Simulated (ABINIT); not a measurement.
LaP: single point with PBEsol

The system is LaP.

```
La P
1.0
     0.00000    2.98919    2.98919
     2.98919    0.00000    2.98919
     2.98919    2.98919    0.00000
La P
1 1
Direct
  0.00000 0.00000 0.00000
  0.50000 0.50000 0.50000
```

The cell isn't the ideal one: cell relaxed.

| Item | Value |
| --- | --- |
| Program | ABINIT 10.8.3 (patched build) |
| Task | single point |
| Functional | PBEsol |
| Potentials or basis | PseudoDojo NC SR PBEsol v0.4.1 standard |
| Cutoff | 1497 eV |
| k mesh | 6 × 6 × 6 |
| Occupations | fermi-dirac, width 0.05 eV |
| Spin | no spin polarisation |

```
Pressure                                              : 0.0 GPa
Band gap on the k mesh                                : none (metal or under the smearing width)
Valence electrons inside the program's atomic spheres : La 6.05; P 2.76
```

Levels at points of the mesh, in eV from the Fermi level:
```tsv
k point	band 6	band 7	band 8	band 9	band 10	band 11
(0.00, 0.00, 0.00)	0.09	0.09	0.09	1.72	1.72	1.72
(0.50, 0.00, 0.00)	-3.16	-1.74	-1.74	2.50	2.82	2.82
(0.50, 0.50, 0.00)	-0.87	-0.23	-0.10	-0.10	2.98	3.01
```

Wall time 47 s on 4 MPI ranks on Intel(R) Xeon(R) 6975P-C (Granite Rapids), with other jobs on the host, peak memory 0.44 GiB a rank.

Spin-orbit coupling is left out, which matters for the levels of La.
